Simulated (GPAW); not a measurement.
**SrFeO3 in GPAW: the effect of Hubbard term**

The system is SrFeO3.

```xyz
5
Lattice="3.8288 0.0000 0.0000 0.0000 3.8288 0.0000 0.0000 0.0000 3.8288" Properties=species:S:1:pos:R:3 pbc="T T T"
Sr    0.0000    0.0000    0.0000
Fe    1.9144    1.9144    1.9144
O     1.9144    1.9144    0.0000
O     1.9144    0.0000    1.9144
O     0.0000    1.9144    1.9144
```

The cell is a database's computed one.

Alike in all runs:

- Program: GPAW 26.7.0
- Task: single point
- Functional: PBEsol
- Potentials or basis: PAW data sets generated in the run's folder for this functional
- Cutoff: 800 eV
- Basis: pw
- k mesh: 5 × 5 × 5
- Occupations: fermi-dirac, width 0.05 eV
- Spin: collinear spin, ferromagnetic start
- Starting moments: [0.0, 3.0, 0.0, 0.0, 0.0] μB
- Maxiter: 150

```csv
Hubbard term,pressure (GPa),moment (μB)
none,-4.7,3.10
Fe d U = 2 eV,0.4,3.84
Fe d U = 3 eV,2.5,4.00
Fe d U = 4 eV,?,?
Fe d U = 5 eV,5.7,4.14
Fe d U = 6 eV,7.2,4.25
Fe d U = 8 eV,10.2,4.42
```

What does the run with Hubbard term Fe d U = 4 eV give?

Pressure 4.0 GPa; moment 4.03 μB.

Worked out: A parabola through the other rows of the pressure, of slope 1.82 GPa per eV there, gives 4.2 GPa, against the run's 4.0. A parabola through the other rows of the moment, of slope 0.149 μB per eV there, gives 4.11 μB, against the run's 4.03.

Caveats: a cell with one magnetic atom can't hold antiferromagnetic order, which such compounds often take.

Wall-clock times with 5 atoms in the input: PBEsol single point, 39 s; PBEsol+U single point (6 runs), 38 to 42 s each. They ran on one thread of Arm Neoverse V2. This isn't a like-for-like benchmark. The hosts were shared, so the times are rough.
